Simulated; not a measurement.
A relaxed cell of AlAs is given with its symmetry left out. The cell was found from a structure generator's guess, not taken from experiment.

Level of theory: DFT PBE, scalar-relativistic, plane waves, PAW. Cutoff 420 eV, Γ-centred mesh, Gaussian smearing, no spin polarisation.

```
CELL_PARAMETERS angstrom
2.84595 0.00000 0.00000
-1.42297 2.46466 0.00000
0.00000 0.00000 5.32865
ATOMIC_POSITIONS crystal
Al 0.00000 0.00000 0.00000
As 0.00000 0.00000 0.50000
```

Energies over the elements count from the elements' standard structures at the same level, with no fitted energy shifts.

**Question.** What space group does it have?

**Answer.** P6/mmm (No. 191). Conventional cell: a = 2.846 Å, c = 5.329 Å. Al is surrounded by 2 As at 2.66 Å and 6 Al at 2.85 Å; As is surrounded by 2 Al at 2.66 Å and 6 As at 2.85 Å.

**Question.** How far does it lie from the elements in energy?

**Answer.** +0.07 eV/atom. It can't be a ground state, since the elements alone are lower.

**Question.** Is it a metal?

**Answer.** Yes, bands cross the Fermi level on the 24×24×12 mesh.

The last run used a 24×24×12 mesh (in the run's order of axes) for its 2-atom cell and Gaussian smearing of 0.10 eV. The reference form of As is held partly by dispersion forces, which this level lacks. A structure relaxed within its symmetry needn't be a true minimum. Another cell of AlAs relaxed alike, in F-43m (a cell as deposited in COD), lies 0.56 eV/atom lower, so this cell isn't the stable form at this level.

Wall times with 2 atoms in the input, where recorded: PBE single point, 0.96 s; PBE cell relaxation (3 runs), 5.1 to 80 s each. They ran on one thread of Arm Neoverse V1. Launch command: `dft run input.yaml --threads 1 --pin off --max-ram 2560MiB --backend cpu --events-out ev --progress --plain --runs-dir out`. The times give a sense of scale, and aren't a controlled comparison. The hosts were shared, so the times are rough. The program was a development build.
